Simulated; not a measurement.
LaP: one input, then a changed one

The cell is the one relaxed in the Materials Project (mp-2384), not relaxed further here; entries there can be hypothetical.

First run: DFT, r2SCAN, all-electron LAPW, scalar-relativistic.

Command: `dft run input.yaml --threads 1 --pin off --max-ram 2048MiB --backend cpu --events-out ev --progress --plain --runs-dir out` The run took 30 s on 1 thread of Arm Neoverse V1 (shared host), peak memory 0.53 GiB.

```yaml
crystal:
  lattice:
    - [0.0, 3.0332503348, 3.0332503348]
    - [3.0332503348, 0.0, 3.0332503348]
    - [3.0332503348, 3.0332503348, 0.0]
  atoms:
    - { symbol: La, position: [0.0, 0.0, 0.0] }
    - { symbol: P, position: [0.5, 0.5, 0.5] }
kpoints:
  mp_grid: { grid: [17, 17, 17] }
scf:
  occupations: { method: fermi_dirac, width: 0.05 }
hamiltonian:
  xc: r2scan
  pseudopotentials: { kind: all_electron, lapw: { basis_error: 0.001 } }
output:
  forces: true
  stress: true
  eigenvalues: true
```

Result: converged; pressure 0.19 GPa; gap on the k mesh 0.11 eV (the mesh can miss the band edges); 7 SCF iterations.

No spin–orbit coupling, which matters for the heavy atoms here.

A second run of a changed input logged this at its end:

```
  Σ components = -240493.608250   (vs F -240493.608250, Δ=0.00e0)
  Basis errors (estimates in eV, not in F): energy 4.3e-4 per atom: plane waves 3.9e-4 (2.0e-4 summed), levels above the bands 3.2e-51, relativity 4.7e-8, radial functions 3.9e-5, core shells 2.0e-13; eigenvalues (radial functions only) 1.9e-6; not estimated: angular momenta, meshes, grids; target (lapw.basis_error) 1.0e-3; muffin-tin radii P 1.360 Å, La 1.673 Å
--- Forces (eV/Å), atoms counted from 1 ---
  atom   1  La    -0.00000000     0.00000000     0.00000000
  atom   2  P      0.00000000    -0.00000000     0.00000000
  max |Σ_I F_I| component: 1.71e-30 eV/Å
--- Stress (GPa, compression-positive) ---
       58.831234       0.000000       0.000000
        0.000000      58.831234       0.000000
        0.000000       0.000000      58.831234
  P = ⅓ Tr σ = 58.8312 GPa (588.312 kbar)
--- Band table (eV; the first three rows and the last of 165) ---
  k-point 0: bands = ["-252.6175", "-184.7234", "-184.7234", "-184.7234", "-164.6289", "-113.1690", "-113.1690", "-113.1690", "-86.2582", "-86.2582", "-86.2582", "-86.2570", "-86.2570", "-20.5870", "-3.5897", "-3.5897", "-3.5897", "0.3710", "10.4200", "10.4200", "10.4200", "14.9564", "14.9564"]
  k-point 1: bands = ["-252.6175", "-184.7234", "-184.7234", "-184.7234", "-164.6289", "-113.1690", "-113.1690", "-113.1690", "-86.2582", "-86.2582", "-86.2582", "-86.2570", "-86.2570", "-20.5855", "-3.6209", "-3.5907", "-3.5907", "0.4137", "10.3389", "10.3611", "10.3611", "14.9203", "14.9850"]
  k-point 2: bands = ["-252.6175", "-184.7234", "-184.7234", "-184.7234", "-164.6289", "-113.1690", "-113.1690", "-113.1690", "-86.2582", "-86.2582", "-86.2582", "-86.2570", "-86.2570", "-20.5814", "-3.7073", "-3.5937", "-3.5937", "0.5333", "10.1170", "10.2031", "10.2031", "14.8669", "15.0590"]
  k-point 164: bands = ["-252.6175", "-184.7234", "-184.7234", "-184.7234", "-164.6289", "-113.1690", "-113.1690", "-113.1690", "-86.2582", "-86.2582", "-86.2581", "-86.2570", "-86.2570", "-20.5306", "-3.9350", "-3.8736", "-3.8363", "0.8697", "9.1917", "9.9705", "10.0271", "14.8663", "15.0530"]
```

Q: What was wrong with the input?

A: A charge that the system can't hold, by this change (others could give a like log):
```diff
@@ -11,4 +11,5 @@
 scf:
   occupations: { method: fermi_dirac, width: 0.05 }
+  max_iter: 75
 hamiltonian:
   xc: r2scan
@@ -18,3 +19,4 @@
   stress: true
   eigenvalues: true
+total_charge: 4
```
